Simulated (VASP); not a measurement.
A run of VASP 6.6.1 is set up as follows.

The input INCAR:

```
SYSTEM = NdSb
PREC = Accurate ; ENCUT = 500
EDIFF = 1E-6 ; ISMEAR = -1
SIGMA = 0.05 ; LREAL = .False.
LASPH = .True. ; NELM = 150
ALGO = Normal ; ISIF = 2
LWAVE = .False. ; LCHARG = .False.
ISPIN = 2 ; MAGMOM = 3 0
LORBIT = 11 ; LMAXMIX = 6
GGA = PE
```

The input KPOINTS:

```
Automatic mesh
0
Gamma
  7 7 7
  0 0 0
```

File POSCAR:

```
NdSb
1.0
    0.0000000000      3.1690000000      3.1690000000
    3.1690000000      0.0000000000      3.1690000000
    3.1690000000      3.1690000000      0.0000000000
Nd Sb
1 1
Direct
    0.0000000000      0.0000000000      0.0000000000
    0.5000000000      0.5000000000      0.5000000000
```

File KPOINTS_OPT:

```
path GXWKGLUWLK,UX
20
line-mode
reciprocal
 0.0000000000  0.0000000000  0.0000000000  G
 0.5000000000  0.0000000000  0.5000000000  X

 0.5000000000  0.0000000000  0.5000000000  X
 0.5000000000  0.2500000000  0.7500000000  W

 0.5000000000  0.2500000000  0.7500000000  W
 0.3750000000  0.3750000000  0.7500000000  K

 0.3750000000  0.3750000000  0.7500000000  K
 0.0000000000  0.0000000000  0.0000000000  G

 0.0000000000  0.0000000000  0.0000000000  G
 0.5000000000  0.5000000000  0.5000000000  L

 0.5000000000  0.5000000000  0.5000000000  L
 0.6250000000  0.2500000000  0.6250000000  U

 0.6250000000  0.2500000000  0.6250000000  U
 0.5000000000  0.2500000000  0.7500000000  W

 0.5000000000  0.2500000000  0.7500000000  W
 0.5000000000  0.5000000000  0.5000000000  L

 0.5000000000  0.5000000000  0.5000000000  L
 0.3750000000  0.3750000000  0.7500000000  K

 0.6250000000  0.2500000000  0.6250000000  U
 0.5000000000  0.0000000000  0.5000000000  X
```

Potentials or basis: VASP PAW PBE potentials, release 64 (Nd, Sb).

The run is started by

```sh
$ cat potpaw_PBE.64/Nd/POTCAR potpaw_PBE.64/Sb/POTCAR > POTCAR
$ mpirun -np 1 vasp_std > vasp.out
```

(1) What does it give for the band gap along the path?

(2) Predict the net moment.

(3) Estimate the pressure.

(4) What does it give for the site moments?

## Answers

(1) none (metal or under the smearing width).

(2) 3.09 μB per cell.

(3) 2.3 GPa.

(4) Nd +2.96; Sb -0.07 μB.

Caveat: the magnetic or orbital state may not be the lowest; spin-orbit coupling is left out, which moves the levels of the heavy elements; without U or exact exchange the f levels are misplaced, which can close gaps and shift moments and volumes.

Run time: the PBE band structure behind this (2 atoms in its input) took 3.7 min of wall time on one MPI rank of Intel Xeon 6975P-C (Granite Rapids). The host was shared with other jobs, which can slow a run.
